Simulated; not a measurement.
Structures of BaAlSiH: which is lowest?

Plane-wave DFT with scalar-relativistic PAW potentials, cutoff 420 eV, Γ-centred meshes chosen by cell and gap, Gaussian smearing with energies taken to zero width. Every cell was relaxed (cell and atoms) in a run of its own, within the symmetry of its start. Functional: PBE.

Relaxed structures (starts from databases or built by putting these elements on another compound's sites):
A. P3m1, 4 atoms in the computed cell, a = 4.331 Å, c = 5.211 Å; sites (symmetry × multiplicity) Ba 3m. × 1, Al 3m. × 1, Si 3m. × 1, H 3m. × 1; start: database
B. P4/nmm, 8 atoms in the computed cell, a = 4.220 Å, c = 9.725 Å; sites (symmetry × multiplicity) Ba 4mm × 2, Al -4m2 × 2, Si 4mm × 2, H -4m2 × 2; start: built

Rank them by energy. Could pressure change the order?

| structure | group | E − E(lowest) (meV/atom) | V (Å³/atom) | gap on mesh (eV) |
| --- | --- | --- | --- | --- |
| A | P3m1 | 0.0 | 21.16 | 0.78 |
| B | P4/nmm | 52 | 21.65 | 0.00 |

A is lowest, 52 meV/atom under B. The lowest is also the densest of these, so pressure wouldn't bring one of the others in at first order. Other structures may lie lower than all of these, and vibrations aren't counted.

Spin-orbit coupling is left out, which matters for the bands of heavy elements.

Of two timed runs behind this (PBE cell relaxation; inputs of 4 to 8 atoms), the shorter took 16 s of wall time and the longer 2.1 min, on 1 to 2 threads of Arm Neoverse V1 or Arm Neoverse V2. Launch command of the longer: `dft run input.yaml --threads 1 --pin off --max-ram 2560MiB --backend cpu --events-out ev --progress --plain --runs-dir out`. The hosts were shared, and the program was a development build.
